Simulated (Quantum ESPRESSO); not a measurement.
SnF4:

```
Sn F
1.0
    -2.02500    2.02500    3.96500
     2.02500   -2.02500    3.96500
     2.02500    2.02500   -3.96500
Sn F
1 4
Direct
  0.00000 0.00000 0.00000
  0.00000 0.50000 0.50000
  0.50000 0.00000 0.50000
  0.76300 0.76300 0.00000
  0.23700 0.23700 0.00000
```

```yaml
Program: Quantum ESPRESSO 7.5
Task: single point
Functional: PBE
Potentials_or_basis: SSSP 1.3 efficiency PBE
Cutoff: 816 eV
Density_cutoff: 6531 eV
k_mesh: 9 × 9 × 9
Occupations: fermi-dirac, width 0.05 eV
Spin: no spin polarisation
```

On this cell: pressure 9.2 GPa; largest force 0.834 eV/Å; band gap on the k mesh 3.53 eV, indirect (least direct gap 3.75 eV).

The same run follows on a disturbed copy (atoms moved at random, drawn with an rms of 0.05 Å):

```xyz
5
Lattice="-2.0250 2.0250 3.9650 2.0250 -2.0250 3.9650 2.0250 2.0250 -3.9650" Properties=species:S:1:pos:R:3 pbc="T T T"
Sn    0.0160    0.0165    0.0075
F     2.0339   -0.0107    0.0334
F     0.0029    1.9586   -0.0164
F    -0.0379   -0.0125    6.0444
F     0.0356    0.0038    1.9088
```

Q: What does the disturbed cell give?

A: The energy moves by +10.3 meV/atom; pressure 8.4 GPa; largest force 1.725 eV/Å; band gap on the k mesh 3.33 eV, indirect (least direct gap 3.53 eV).

Forces in eV/Å, atoms in the order of the input:
```
Sn  -0.085 -1.374  0.168
F    0.074 -0.100 -0.042
F    0.004  1.724  0.050
F    0.125 -0.105 -0.461
F   -0.118 -0.146  0.285
```

Stress tensor (GPa, compression positive):
```
 8.49 -0.04 -0.31
-0.04 10.59 -0.12
-0.31 -0.12  6.04
```

Caveats: spin-orbit coupling is left out, which moves the levels of the heavy elements; an odd mesh through Γ misses points on the zone boundary, where band edges often lie.

Run times: of two timed runs behind this (PBE single point; inputs of 5 atoms), the shorter took 2.1 min of wall time and the longer 10 min, on one thread of Arm Neoverse V2. Launch command of the longer: `OMP_NUM_THREADS=1 pw.x -in pw.in > pw.out`. The hosts were shared with other jobs.
